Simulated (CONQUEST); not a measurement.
The system is SnTe.

```xyz
4
Lattice="4.4560 0.0000 0.0000 0.0000 4.4560 0.0000 0.0000 0.0000 6.3017" Properties=species:S:1:pos:R:3 pbc="T T T"
Te    0.0000    0.0000    3.1509
Te    2.2280    2.2280    0.0000
Sn    0.0000    0.0000    0.0000
Sn    2.2280    2.2280    3.1509
```

| Item | Value |
| --- | --- |
| Program | CONQUEST 1.3 |
| Task | single point |
| Functional | PBE |
| Potentials or basis | PseudoDojo NC PBE, DZP, grid cutoff 120 Ha |
| k mesh | 6 × 6 × 4 |
| Occupations | fermi-dirac, width 0.05 eV |
| Spin | no spin polarisation |

On this cell: pressure 2.6 GPa; largest force zero by symmetry; band gap on the k mesh none (metal or under the smearing width).

The same run follows on a disturbed copy (atoms moved at random, drawn with an rms of 0.05 Å):

```xyz
4
Lattice="4.4560 0.0000 0.0000 0.0000 4.4560 0.0000 0.0000 0.0000 6.3017" Properties=species:S:1:pos:R:3 pbc="T T T"
Te    0.0364    0.0363    3.1652
Te    2.2644    2.2642    0.0143
Sn    2.1984    2.2579    3.1312
Sn    4.4263    0.0299    6.2820
```

Question: What changes?

Answer: The energy (extrapolated to zero smearing) moves by +0.1 meV/atom; pressure 2.6 GPa; largest force 0.036 eV/Å; band gap on the k mesh 0.06 eV.

Forces on the atoms (eV/Å):
```
Te  -0.016  0.004 -0.009
Te  -0.016  0.004 -0.009
Sn   0.026 -0.003  0.025
Sn   0.026 -0.003  0.025
```

The forces don't sum to zero, so they hold noise of the program's grid.

Caveats: the basis of atomic orbitals isn't converged, which shifts pressures, moduli and gaps; the run breaks the cell's symmetry a little (some runs); the box holds several primitive cells, so bands are folded and the points are those of the box's own zone (some runs); spin-orbit coupling is left out, which moves the levels of the heavy elements (some runs).

A k mesh can miss the band edges.

Cost: of two timed runs behind this (PBE single point), the shorter took 37 s of wall time and the longer 75 s, on one thread of Intel Xeon 6975P-C (Granite Rapids) or Intel Xeon Platinum 8259CL (Skylake/Cascade Lake). Launch command: `Conquest`. The hosts were shared with other jobs, which can slow a run.
